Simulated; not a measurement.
Runs of the program on AlIr. Symmetry: Pm-3m, No. 221, cubic system. Conventional cell: a = 2.995 Å, b = 2.995 Å, c = 2.995 Å, α = 90.00°, β = 90.00°, γ = 90.00°. Ir (site symmetry m-3m) is surrounded by 8 Al at 2.59 Å. Around Al (site symmetry m-3m) lie 8 Ir at 2.59 Å. The cell comes from a database or a generator and needn't be the stable form of this composition.

| task | level | cutoff (eV) | pressure (GPa) | V0 of scaled cells (Å³/atom) | B0 (GPa) |
| --- | --- | --- | --- | --- | --- |
| equation of state | r2SCAN | - | - | 13.40 | 250 |
| equation of state | LDA | - | - | 13.08 | 258 |
| band structure | LDA | 247 | -6.4 | - | - |
| equation of state | PBEsol | - | - | (a) | 246 |
| band structure | PBEsol | 247 | (b) | - | - |

Alike in all rows: potentials or basis all-electron LAPW, scalar-relativistic; no spin polarisation; cell as given; k mesh 9 × 9 × 9; smearing fermi-dirac 0.05 eV; basis error allowed 0.001 eV/atom.

Task: Estimate the missing entries.

Result: (a) 13.34; (b) -1.5.

Runs at the PBE level aren't shown here.

Timing: 5 timed runs behind this (inputs of 2 atoms) needed 17 to 89 s of wall time each (median 62 s), on one thread of Intel Xeon at 2.7 GHz. For example: PBEsol band structure, 17 s; r2SCAN equation of state, 89 s. Each time covers all that its run computed. The hosts were shared, and the program was a development build.
